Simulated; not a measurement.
# Trial inputs on CsGeI3

All trials start from this input:

```yaml
crystal:
  lattice:
    - [4.3533663492, -4.2241864609, 0.0]
    - [4.3533663492, 4.2241864609, 0.0]
    - [-0.3242691599, 0.0, 6.1194964228]
  atoms:
    - { symbol: Cs, position: [0.91098662, 0.91098662, 0.5866124] }
    - { symbol: Ge, position: [0.37264984, 0.37264984, 0.13413902] }
    - { symbol: I, position: [0.41162116, 0.41162116, 0.58076908] }
    - { symbol: I, position: [0.91992821, 0.40881417, 0.09323975] }
    - { symbol: I, position: [0.40881417, 0.91992821, 0.09323975] }
basis:
  ecutwfc: 420
kpoints:
  mp_grid: { grid: [4, 4, 4] }
hamiltonian:
  xc: pbe
scf:
  occupations: { method: gaussian, width: 0.1 }
output:
  forces: true
  stress: true
  eigenvalues: true
```

Command:

```bash
dft run input.yaml --threads 1 --pin off --max-ram 1331MiB --backend cpu --events-out ev --progress --plain --runs-dir out
```

The run converges in 7 SCF iterations on 24 irreducible k-points: pressure 0.57 GPa, largest force 0.160 eV/Å, gap on the sampled k-points 1.04 eV.

These settings were drawn at random to show what each does; none of the numbers is a converged property of the crystal. Each trial's input is given as a difference from the reference's; energies are extrapolated to zero smearing where there is one, and pressure is positive in compression.

Problem. Trial 1:

```diff
 crystal:
   atoms:
-    - { symbol: I, position: [0.91992821, 0.40881417, 0.09323975] }
+    - { symbol: I, position: [0.91992821, 0.40881417, 0.09323975], spin: 4.0 }
 basis:
+  precision: f64
 kpoints:
-  mp_grid: { grid: [4, 4, 4] }
+  mp_grid: { grid: [1, 1, 1] }
 scf:
+  lower_state_search: "off"
 output:
+  populations: true
+magnetization:
+  spin_polarized: true
```

How does this run end?

Solution. The run converges in 14 SCF iterations on 1 irreducible k-point: energy 331 meV per atom below the reference, pressure 0.63 GPa, largest force 2.247 eV/Å, gap on the sampled k-points 4.28 eV, cell moment 0.00 μB. It warns that the starting moments were lost.

Of two timed runs behind this (PBE single point; inputs of 5 atoms), the shorter took 12 s of wall time and the longer 37 s, on one thread (processor not recorded). The program was a development build.
